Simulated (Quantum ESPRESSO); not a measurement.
## MnSe in Quantum ESPRESSO: convergence with k mesh

The system is MnSe.

```xyz
2
Lattice="0.0000 2.9100 2.9100 2.9100 0.0000 2.9100 2.9100 2.9100 0.0000" Properties=species:S:1:pos:R:3 pbc="T T T"
Se    4.3650    4.3650    4.3650
Mn    0.0000    0.0000    0.0000
```

- Program: Quantum ESPRESSO 7.5
- Task: single point
- Functional: PBE
- Potentials or basis: SG15 PBE 1.2
- Cutoff: 952 eV
- Density cutoff: 3810 eV
- k mesh: 1 × 1 × 1
- Occupations: cold, width 0.1 eV
- Spin: collinear spin, ferromagnetic start
- Starting moments: [0.0, 4.0] μB

These are the settings of the first run; the series varies k mesh, with any setting tied to it.

Hardware: 1 thread of Intel(R) Xeon(R) Platinum 8488C (Sapphire Rapids), with other jobs on the host.

**Question.** The values tried are 1 × 1 × 1, 2 × 2 × 2, 4 × 4 × 4, 5 × 5 × 5, 6 × 6 × 6, 7 × 7 × 7, 8 × 8 × 8, 10 × 10 × 10, 11 × 11 × 11, loosest first. From which on does the absolute moment stay within 0.02 μB of the tightest run that finished?

**Answer.** From 5 × 5 × 5 on.

| k mesh | energy less the tightest run, at zero smearing (meV/atom) | pressure (GPa) | absolute moment (μB) | gap on the mesh (eV) | SCF cycles | CPU time (s) | peak memory (GiB) |
| --- | --- | --- | --- | --- | --- | --- | --- |
| 1 × 1 × 1 | 2809.43 | -5.07 | 1.10 | 1.034 | 18 | 7.9 | 0.08 |
| 2 × 2 × 2 | 289.46 | -0.98 | 4.30 | 0.000 | 11 | 13 | 0.08 |
| 4 × 4 × 4 | 10.32 | 3.30 | 4.91 | 0.000 | 11 | 31 | 0.09 |
| 5 × 5 × 5 | 2.79 | 3.68 | 4.96 | 0.000 | 11 | 32 | 0.1 |
| 6 × 6 × 6 | 1.14 | 3.83 | 4.98 | 0.000 | 11 | 49 | 0.11 |
| 7 × 7 × 7 | 0.65 | 3.75 | 4.97 | 0.000 | 12 | 50 | 0.12 |
| 8 × 8 × 8 | 0.33 | 3.65 | 4.96 | 0.000 | 11 | 65 | 0.13 |
| 10 × 10 × 10 | -0.01 | 3.64 | 4.96 | 0.000 | 11 | 100 | 0.17 |
| 11 × 11 × 11 | 0.00 | 3.70 | 4.96 | 0.000 | 11 | 140 | 0.19 |

Against the tightest run, the energy stays within 1 meV/atom from 7 × 7 × 7 on; the pressure stays within 0.1 GPa from 7 × 7 × 7 on; the gap on the mesh stays within 0.01 eV from 2 × 2 × 2 on. Meshes of other sizes hit other points, so gaps and Fermi surfaces needn't settle smoothly. The tightest run that finished is the yardstick and may itself not be fully converged.

Caveat, for the tightest run too: a cell with one magnetic atom can't hold antiferromagnetic order, which such compounds often take; semilocal functionals often make such compounds metallic where correlation or magnetic order opens a gap, which also shifts bond lengths.
